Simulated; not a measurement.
# Structures of Sb2Au: which is lowest?

Plane-wave DFT with scalar-relativistic PAW potentials, cutoff 420 eV, Γ-centred meshes chosen by cell and gap, Gaussian smearing with energies taken to zero width. Every cell was relaxed (cell and atoms) in a run of its own, within the symmetry of its start. Functional: PBE.

Relaxed structures (starts from databases or built by putting these elements on another compound's sites):
A. P4/nmm, 6 atoms in the computed cell, a = 4.280 Å, c = 8.227 Å; sites (symmetry × multiplicity) Sb -4m2 × 2 + 4mm × 2, Au 4mm × 2; start: built
B. P6/mmm, 3 atoms in the computed cell, a = 5.346 Å, c = 3.013 Å; sites (symmetry × multiplicity) Sb -6m2 × 2, Au 6/mmm × 1; start: built
C. Fm-3m, 3 atoms in the computed cell, a = 6.882 Å; sites (symmetry × multiplicity) Sb -43m × 8, Au m-3m × 4; start: database
D. Pa-3, 12 atoms in the computed cell, a = 6.786 Å; sites (symmetry × multiplicity) Sb .3. × 8, Au .-3. × 4; start: database

Problem. Rank them by energy. Could pressure change the order?

Solution.
```tsv
structure	group	E − E(lowest) (meV/atom)	V (Å³/atom)	gap on mesh (eV)
D	Pa-3	0.0	26.05	0.00
C	Fm-3m	129	27.16	0.00
A	P4/nmm	221	25.11	0.00
B	P6/mmm	297	24.86	0.00
```

D is lowest, 129 meV/atom under C. A is denser by 0.93 Å³/atom, so pressure favours it: ΔE/ΔV, with ΔE in eV and 1 eV/Å³ = 160.2 GPa, gives about 38 GPa for equal enthalpy if both cells were rigid; at such pressures compression changes ΔV much, so this is a scale only. Other structures may lie lower than all of these, and vibrations aren't counted.

Spin-orbit coupling is left out, which matters for the bands of heavy elements.

Cost: 4 timed runs behind this (PBE cell relaxation; inputs of 3 to 12 atoms) needed 20 s to 4.1 min of wall time each, on one thread of various Arm Neoverse and Intel Xeon processors. Launch command: `dft run input.yaml --threads 1 --pin off --max-ram 2560MiB --backend cpu --events-out ev --progress --plain --runs-dir out`. The hosts were shared, and the program was a development build.
